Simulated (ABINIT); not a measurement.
TaC:

```
CELL_PARAMETERS angstrom
0.00000 2.22300 2.22300
2.22300 0.00000 2.22300
2.22300 2.22300 0.00000
ATOMIC_POSITIONS crystal
Ta 0.00000 0.00000 0.00000
C 0.50000 0.50000 0.50000
```

Base run:

| Item | Value |
| --- | --- |
| Program | ABINIT 10.8.3 (patched build) |
| Functional | AM05 |
| Potentials or basis | JTH PAW PBE v2.0 |
| Cutoff | 544 eV |
| k mesh | 10 × 10 × 10 |
| Occupations | fermi-dirac, width 0.05 eV |
| Spin | spin-orbit coupling, no magnetisation |

Its results: band gap on the k mesh none (metal or under the smearing width); pressure -2.9 GPa.

Task: After a change of settings the same cell gave: band gap on the k mesh none (metal or under the smearing width); pressure 8.2 GPa. Which change was it?
A. functional from AM05 to RPBE; spin from spin-orbit coupling, no magnetisation to no spin polarisation
B. functional from AM05 to BP86
C. functional from AM05 to RPBE
D. functional from AM05 to HCTH407; spin from spin-orbit coupling, no magnetisation to no spin polarisation

Result: B.

Caveats: the PAW data sets were made with another functional, which shifts forces and pressure a little.

Time and hardware: 7 timed runs behind this (inputs of 2 atoms) took 42 s to 3.5 min of wall time each (median 2.7 min), on one thread of Arm Neoverse V1. For example: RPBE band structure, 42 s; BP86 band structure with spin-orbit coupling, 3.5 min. Each time covers all that its run computed. The hosts were shared with other jobs, which can slow a run.
